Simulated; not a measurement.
Here is a calculation.

The input input.yaml:

```yaml
crystal:
  lattice:
    - [3.9924001523, 0.0, 0.0]
    - [-1.9962000762, 3.457519954, 0.0]
    - [0.0, 0.0, 7.03236271]
  atoms:
    - { symbol: Hf, position: [0.0, 0.0, 0.0] }
    - { symbol: Te, position: [0.6666666667, 0.3333333333, 0.75269935] }
    - { symbol: Te, position: [0.3333333333, 0.6666666667, 0.24730065] }
hamiltonian:
  xc: { exchange: b88, correlation: pbe }
  pseudopotentials: { kind: paw }
kpoints:
  mp_grid: { grid: [8, 8, 4] }
  band_path:
    path:
      - [[0.0, 0.0, 0.0], [0.5, 0.0, 0.0], [0.3333333333, 0.3333333333, 0.0], [0.0, 0.0, 0.0], [0.0, 0.0, 0.5], [0.5, 0.0, 0.5], [0.3333333333, 0.3333333333, 0.5], [0.0, 0.0, 0.5]]
      - [[0.5, 0.0, 0.5], [0.5, 0.0, 0.0]]
      - [[0.3333333333, 0.3333333333, 0.0], [0.3333333333, 0.3333333333, 0.5]]
    npoints: 14
scf:
  occupations: { method: fermi_dirac, width: 0.05 }
  n_extra_bands: 7
output:
  forces: true
  stress: true
  eigenvalues: true
  fatbands: true
  write_density: true
  write_potential: true
  elf: true
  volumetric_format: npy
```

Potentials or basis: built-in PAW.

The run is started by

```bash
$ dft run input.yaml --threads 2 --pin off --max-ram 5120MiB --backend cpu --events-out ev --progress --plain --runs-dir out
```

Q: What does it give for the largest force?

A: 0.189 eV/Å.

Q: Predict the band gap on the k mesh.

A: None (metal or under the smearing width).

Q: What does it give for the pressure?

A: 0.6 GPa.

Levels at the corners of the path, in eV from the Fermi level:
| point | band 27 | band 28 | band 29 | band 30 | band 31 | band 32 |
| --- | --- | --- | --- | --- | --- | --- |
| Γ | -0.25 | 0.28 | 0.28 | 0.85 | 0.87 | 0.87 |
| M | -2.34 | -2.22 | -1.29 | 0.11 | 2.31 | 2.32 |
| K | -2.37 | -2.37 | -2.30 | 1.38 | 2.29 | 2.29 |
| Γ | -0.25 | 0.28 | 0.28 | 0.85 | 0.87 | 0.87 |
| A | -2.18 | 0.15 | 0.15 | 0.85 | 0.85 | 1.32 |
| L | -2.35 | -1.36 | -1.06 | -0.08 | 2.31 | 2.34 |
| H | -2.72 | -2.03 | -2.03 | 1.47 | 1.82 | 1.82 |
| A | -2.18 | 0.15 | 0.15 | 0.85 | 0.85 | 1.32 |
| L | -2.35 | -1.36 | -1.06 | -0.08 | 2.31 | 2.34 |
| M | -2.34 | -2.22 | -1.29 | 0.11 | 2.31 | 2.32 |
| K | -2.37 | -2.37 | -2.30 | 1.38 | 2.29 | 2.29 |
| H | -2.72 | -2.03 | -2.03 | 1.47 | 1.82 | 1.82 |

Caveat: spin-orbit coupling is left out, which moves the levels of the heavy elements; the PAW data sets come from PBE, with cores solved anew for the run's functional, which leaves a small shift of forces and pressure.

The BPBE band structure behind this (3 atoms in its input) took 14 s on 2 threads of Arm Neoverse V1, with a peak memory of 0.52 GiB. The host was shared, so the time is rough. The program was a development build.
